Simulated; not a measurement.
Runs of the program on NbTe2. It takes space group P-3m1 (No. 164, trigonal). The conventional cell has a = 3.720 Å, b = 3.720 Å, c = 7.148 Å, α = 90.00°, β = 90.00°, γ = 120.00°. Te (site symmetry 3m) has 3 Nb at 2.81 Å as nearest neighbours. Nb (site symmetry -3m) has 6 Te at 2.81 Å as nearest neighbours. Measurements of this composition are mostly on another form, of space group No. 12.

| task | potentials or basis | k mesh | cutoff (eV) | smearing | basis error allowed | mesh quality | gap on the mesh (eV) | pressure (GPa) | V0 of scaled cells (Å³/atom) | B0 (GPa) | largest force (eV/Å) |
| --- | --- | --- | --- | --- | --- | --- | --- | --- | --- | --- | --- |
| single point | all-electron LAPW, scalar-relativistic | 8 × 8 × 4 | 236 | fermi-dirac 0.05 eV | 0.001 eV/atom | not flagged | none | -3.5 | - | - | 0.13 |
| phonons | all-electron LAPW, scalar-relativistic | 8 × 8 × 4 | 234 | fermi-dirac 0.05 eV | 0.002 eV/atom | not flagged | none | - | - | - | 0.13 |
| equation of state | all-electron LAPW, scalar-relativistic | 8 × 8 × 4 | - | fermi-dirac 0.05 eV | 0.002 eV/atom | not flagged | - | - | 27.27 | 84 | - |
| single point | all-electron LAPW, scalar-relativistic | 5 × 5 × 2 | 218 | fermi-dirac 0.03 eV | 0.002 eV/atom | coarse | none | -3.3 | - | - | (a) |
| equation of state | all-electron LAPW, scalar-relativistic | 8 × 8 × 4 | - | fermi-dirac 0.05 eV | 0.001 eV/atom | not flagged | - | - | 27.27 | 84 | - |
| density of states | all-electron PAW datasets made for the crystal | 8 × 8 × 4 | 240 | fermi-dirac 0.05 eV | - | not flagged | none | -3.5 | - | - | 0.13 |

Alike in all rows: level PBEsol; no spin polarisation; cell as given.

Problem. Fill in the values left out.

Solution. (a) 0.16.

Caveats: some runs use coarse meshes; this functional lacks dispersion, which binds the layers, so the pressure and a relaxed spacing across them are unreliable; the cell was scaled at fixed shape and fractional positions, which overstates the stiffness of a crystal with free parameters, most of all of layers and chains (some runs); a metal's response needs a denser mesh (some runs); the k mesh is thin for a metal, which can move the energy by tens of meV per atom (some runs); the program warned that the printed levels may be off, so bands, gaps and densities of states are rough (some runs).

A k mesh can miss the band edges, and the runs leave out spin-orbit coupling on Nb, Te.

A gap of «none» marks a metal or a gap under the smearing width.

Not every run made on this cell is shown here.

Timing: 6 timed runs behind this took 4.5 s to 2.8 min of wall time each (median 47 s), on 2 threads of various Arm Neoverse and Intel Xeon processors. Among them: PBEsol single point (2 runs, 3 atoms), 4.5 to 13 s each; PBEsol equation of state (2 runs, 3 atoms), 81 s to 2 min each; PBEsol phonon run, 2.8 min. Launch command of the longest: `dft run input.yaml --threads 2 --pin off --max-ram 8192MiB --backend cpu --events-out ev --progress --plain --runs-dir out`. This isn't a like-for-like benchmark. The hosts were shared with other jobs. The program was a development build.
